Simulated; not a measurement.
# Hf5Si6PO24: frames of a relaxation, P_Hf, charge +1, atoms relaxed at the host's cell

Computed with a plane-wave PAW code (scalar-relativistic, PAW set soft_2): PBE, no spin polarisation, 420 eV cutoff, k-mesh 2×2×2.

Positions in Å and forces in eV/Å; free energies count from the last frame, uniform background for the charge.

```
36
Lattice="-6.645 0.000 0.000 0.000 6.645 0.000 3.322 -3.322 -9.022" Properties=species:S:1:pos:R:3:forces:R:3 pbc="T T T" step=1 dE=0.086eV
P     0.000    0.000    0.000    0.000    0.000    0.000
Hf    0.000    0.000   -6.012    0.000    0.000    0.082
Hf   -3.322    3.322   -3.011    0.000    0.000   -0.082
Hf    0.000    3.322   -4.511    0.000    0.000    0.000
Hf   -3.322    0.000   -1.497    0.000    0.000   -0.384
Hf   -3.322    0.000   -7.525    0.000    0.000    0.384
Si   -3.322    0.000   -4.511    0.000    0.000    0.000
Si    0.000    3.322   -1.512    0.000    0.000   -0.682
Si    0.000    3.322   -7.511    0.000    0.000    0.682
Si   -3.322    3.322   -6.047    0.000    0.000    0.573
Si    0.000    0.000   -2.975    0.000    0.000   -0.573
Si    0.000    0.000   -9.022    0.000    0.000    0.000
O    -3.322    2.102   -7.144    0.000    0.103   -0.531
O     0.000   -1.222   -4.077    0.000    0.042    0.112
O    -3.322    2.103   -1.094    0.000   -0.111    0.053
O    -2.098    0.000   -5.599   -0.016    0.000   -0.091
O    -5.420    3.322   -2.596   -0.026    0.000    0.129
O     1.227    3.322   -8.632    0.438    0.000   -0.260
O    -4.547    0.000   -5.599    0.016    0.000   -0.091
O    -1.225    3.322   -2.596    0.026    0.000    0.129
O    -1.227    3.322   -8.632   -0.438    0.000   -0.260
O     0.000    1.222   -4.077    0.000   -0.042    0.112
O    -3.322    4.542   -1.094    0.000    0.111    0.053
O    -3.322   -2.102   -7.144    0.000   -0.103   -0.531
O    -4.545    3.322   -4.946    0.042    0.000   -0.112
O    -1.220    0.000   -1.878    0.103    0.000    0.531
O    -1.220    0.000   -7.928   -0.111    0.000   -0.053
O    -3.322    1.224   -3.423    0.000   -0.016    0.091
O     0.000    4.550   -0.390    0.000    0.438    0.260
O     0.000   -2.098   -6.426    0.000   -0.026   -0.129
O    -3.322   -1.224   -3.423    0.000    0.016    0.091
O     0.000    2.095   -0.390    0.000   -0.438    0.260
O     0.000    2.098   -6.426    0.000    0.026   -0.129
O    -5.425    0.000   -1.878   -0.103    0.000    0.531
O     1.220    0.000   -7.928    0.111    0.000   -0.053
O    -2.100    3.322   -4.946   -0.042    0.000   -0.112
```

```
36
Lattice="-6.645 0.000 0.000 0.000 6.645 0.000 3.322 -3.322 -9.022" Properties=species:S:1:pos:R:3:forces:R:3 pbc="T T T" step=2 dE=0.034eV
P     0.000    0.000    0.000    0.000    0.000    0.000
Hf    0.000    0.000   -6.004    0.000    0.000    0.005
Hf   -3.322    3.322   -3.018    0.000    0.000   -0.005
Hf    0.000    3.322   -4.511    0.000    0.000    0.000
Hf   -3.322    0.000   -1.508    0.000    0.000   -0.056
Hf   -3.322    0.000   -7.514    0.000    0.000    0.056
Si   -3.322    0.000   -4.511    0.000    0.000    0.000
Si    0.000    3.322   -1.511    0.000    0.000   -0.372
Si    0.000    3.322   -7.512    0.000    0.000    0.372
Si   -3.322    3.322   -6.062    0.000    0.000    0.486
Si    0.000    0.000   -2.961    0.000    0.000   -0.486
Si    0.000    0.000   -9.022    0.000    0.000    0.000
O    -3.322    2.109   -7.170    0.000    0.130   -0.319
O     0.000   -1.223   -4.061    0.000    0.009    0.004
O    -3.322    2.101   -1.093    0.000   -0.044    0.021
O    -2.099    0.000   -5.600   -0.027    0.000   -0.060
O    -5.419    3.322   -2.593    0.043    0.000    0.030
O     1.233    3.322   -8.637    0.231    0.000   -0.104
O    -4.546    0.000   -5.600    0.027    0.000   -0.060
O    -1.225    3.322   -2.593   -0.043    0.000    0.030
O    -1.233    3.322   -8.637   -0.231    0.000   -0.104
O     0.000    1.223   -4.061    0.000   -0.009    0.004
O    -3.322    4.544   -1.093    0.000    0.044    0.021
O    -3.322   -2.109   -7.170    0.000   -0.130   -0.319
O    -4.545    3.322   -4.962    0.009    0.000   -0.004
O    -1.213    0.000   -1.852    0.130    0.000    0.319
O    -1.222    0.000   -7.929   -0.044    0.000   -0.021
O    -3.322    1.224   -3.423    0.000   -0.027    0.060
O     0.000    4.555   -0.386    0.000    0.231    0.104
O     0.000   -2.097   -6.430    0.000    0.043   -0.030
O    -3.322   -1.224   -3.423    0.000    0.027    0.060
O     0.000    2.090   -0.386    0.000   -0.231    0.104
O     0.000    2.097   -6.430    0.000   -0.043   -0.030
O    -5.432    0.000   -1.852   -0.130    0.000    0.319
O     1.222    0.000   -7.929    0.044    0.000   -0.021
O    -2.100    3.322   -4.962   -0.009    0.000   -0.004
```

```
36
Lattice="-6.645 0.000 0.000 0.000 6.645 0.000 3.322 -3.322 -9.022" Properties=species:S:1:pos:R:3:forces:R:3 pbc="T T T" step=5 dE=0.000eV
P     0.000    0.000    0.000    0.000    0.000    0.000
Hf    0.000    0.000   -6.005    0.000    0.000   -0.006
Hf   -3.322    3.322   -3.017    0.000    0.000    0.006
Hf    0.000    3.322   -4.511    0.000    0.000    0.000
Hf   -3.322    0.000   -1.495    0.000    0.000   -0.010
Hf   -3.322    0.000   -7.528    0.000    0.000    0.010
Si   -3.322    0.000   -4.511    0.000    0.000    0.000
Si    0.000    3.322   -1.521    0.000    0.000    0.002
Si    0.000    3.322   -7.502    0.000    0.000   -0.002
Si   -3.322    3.322   -6.066    0.000    0.000    0.030
Si    0.000    0.000   -2.956    0.000    0.000   -0.030
Si    0.000    0.000   -9.022    0.000    0.000    0.000
O    -3.322    2.129   -7.215    0.000    0.024   -0.024
O     0.000   -1.221   -4.054    0.000   -0.007    0.008
O    -3.322    2.099   -1.090    0.000   -0.002   -0.013
O    -2.103    0.000   -5.608    0.003    0.000    0.005
O    -5.416    3.322   -2.596   -0.002    0.000   -0.021
O     1.239    3.322   -8.628    0.002    0.000   -0.005
O    -4.541    0.000   -5.608   -0.003    0.000    0.005
O    -1.229    3.322   -2.596    0.002    0.000   -0.021
O    -1.239    3.322   -8.628   -0.002    0.000   -0.005
O     0.000    1.221   -4.054    0.000    0.007    0.008
O    -3.322    4.546   -1.090    0.000    0.002   -0.013
O    -3.322   -2.129   -7.215    0.000   -0.024   -0.024
O    -4.544    3.322   -4.968   -0.007    0.000   -0.008
O    -1.193    0.000   -1.808    0.024    0.000    0.024
O    -1.224    0.000   -7.933   -0.002    0.000    0.013
O    -3.322    1.219   -3.414    0.000    0.003   -0.005
O     0.000    4.562   -0.394    0.000    0.002    0.005
O     0.000   -2.093   -6.426    0.000   -0.002    0.021
O    -3.322   -1.219   -3.414    0.000   -0.003   -0.005
O     0.000    2.083   -0.394    0.000   -0.002    0.005
O     0.000    2.093   -6.426    0.000    0.002    0.021
O    -5.452    0.000   -1.808   -0.024    0.000    0.024
O     1.224    0.000   -7.933    0.002    0.000    0.013
O    -2.101    3.322   -4.968    0.007    0.000   -0.008
```

Caveats: a carrier lies in a band of the host or at its edge, so the energy may hold band filling.

Time and hardware: 6 timed runs behind this took 2.9 to 79 s of wall time each (median 9.7 s), on 8 threads of Arm Neoverse V2. For example: PBE single point (36 atoms), 2.9 s; PBE cell relaxation (2 runs, 12 atoms), 5.6 to 11 s each; PBE relaxation (36 atoms), 19 s; PBE phonon run, 79 s. Launch command: `dft run input.yaml --threads 8 --pin off --max-ram 16384MiB --backend cpu --events-out ev --progress --plain --runs-dir out`. Each time covers all that its run computed. The machines were shared with other jobs. The program was a development build.
